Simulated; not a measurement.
Pressure against volume: InTe

```xyz
2
Lattice="0.0000 3.1198 3.1198 3.1198 0.0000 3.1198 3.1198 3.1198 0.0000" Properties=species:S:1:pos:R:3 pbc="T T T"
In    0.0000    0.0000    0.0000
Te    3.1198    3.1198    3.1198
```

Structure from Materials Project entry mp-2597 (possibly hypothetical), not relaxed further.

No spin–orbit coupling, which matters for the heavy atoms here.

Methods: DFT, r2SCAN, all-electron LAPW, scalar-relativistic; DFT, r2SCAN, PAW with the program's default frozen-core files, scalar-relativistic.

For LAPW: a Γ-centred 9×9×9 k mesh, Fermi–Dirac smearing of 0.08 eV, basis error target 0.25 meV/atom, no spin polarisation. PAW takes a cutoff of 500 eV at this cell (files made with PBE, cores remade for this functional). The runs share mesh, smearing and spin set-up. Plane-wave (PAW) pressures include the program's estimate of the Pulay term.

The cell above is scaled evenly, with fractional coordinates and shape held.

| V/V(cell) | V (Å³/atom) | P, LAPW (GPa) | P, PAW (GPa) |
| --- | --- | --- | --- |
| 0.9600 | 29.152 | 2.03 | 2.02 |
| 0.9800 | 29.759 | 0.93 | 0.92 |
| 1.0000 | 30.366 | -0.04 | -0.05 |
| 1.0200 | 30.974 | -0.90 | -0.91 |
| 1.0400 | 31.581 | -1.66 | -1.67 |

Q: What do Birch–Murnaghan fits to the pressures give?

A: LAPW: V0 = 30.34 Å³/atom, B0 = 46 GPa, B0′ = 5.0; PAW: V0 = 30.34 Å³/atom, B0 = 46 GPa, B0′ = 5.0.

PAW's V0 lies -0.02 % from the all-electron value and its B0 0.0 %. Symmetry fixes shape and coordinates here, so this is the relaxed modulus.

Timing: 10 timed runs behind this (inputs of 2 atoms) needed 9.6 to 33 s of wall time each (median 22 s), on one thread (processor not recorded). The program was a development build.
